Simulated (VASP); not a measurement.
Input of a VASP 6.6.1 run:

INCAR

```
SYSTEM = TaSeS
PREC = Accurate ; ENCUT = 520
EDIFF = 1E-6 ; ISMEAR = 0
SIGMA = 0.05 ; LREAL = .FALSE.
LASPH = .TRUE. ; NELM = 150
ALGO = Normal ; ISIF = 2
LWAVE = .FALSE. ; LCHARG = .FALSE.
ISPIN = 2 ; MAGMOM = 0 0 0 0 1 1
LORBIT = 11 ; LMAXMIX = 4
LDAU = .TRUE. ; LDAUTYPE = 2
LDAUL = -1 -1 2 ; LDAUU = 0 0 8
LDAUJ = 0 0 0 ; LDAUPRINT = 1
GGA = PS ; NBANDS = 36
```

The input KPOINTS:

```
Automatic mesh
0
G
  6 6 2
  0 0 0
```

File POSCAR:

```
TaSeS
1.0
    3.4333282300      0.0000000000      0.0000000000
   -1.7166641100      2.9733494600      0.0000000000
    0.0000000000      0.0000000000     12.7999017000
S Se Ta
2 2 2
Direct
    0.3333333333      0.6666666667      0.1227475000
    0.3333333333      0.6666666667      0.6227475000
    0.6666666667      0.3333333333      0.3719540000
    0.6666666667      0.3333333333      0.8719540000
    0.0000000000      0.0000000000      0.0052985000
    0.0000000000      0.0000000000      0.5052985000
```

Potentials or basis: VASP PAW PBE potentials, release 64 (S, Se, Ta_pv).

Command:

```console
$ cat potpaw_PBE.64/S/POTCAR potpaw_PBE.64/Se/POTCAR potpaw_PBE.64/Ta_pv/POTCAR > POTCAR
$ mpirun -np 1 vasp_std > vasp.out
```

Q: Predict the band gap on the k mesh.

A: None (metal or under the smearing width).

Q: Estimate the site moments.

A: S -0.02; Se -0.03; Ta +0.38 μB.

Q: What does it give for the pressure?

A: 3.6 GPa.

Q: What does it give for the largest force?

A: 0.322 eV/Å.

Stress tensor (GPa, compression positive):
```
4.80 0.00 0.00
0.00 4.80 0.00
0.00 0.00 1.11
```

Caveat: the PAW data sets were made with another functional, which shifts forces and pressure a little; this functional lacks dispersion, which binds the layers, so the pressure and a relaxed spacing across them are unreliable. The run has no spin-orbit coupling, so splittings on Ta are missing.

Run time: the PBEsol+U single point behind this (6 atoms in its input) took 89 s (wall time) on one MPI rank of Intel Xeon 6975P-C (Granite Rapids). The host was shared with other jobs, which can slow a run.
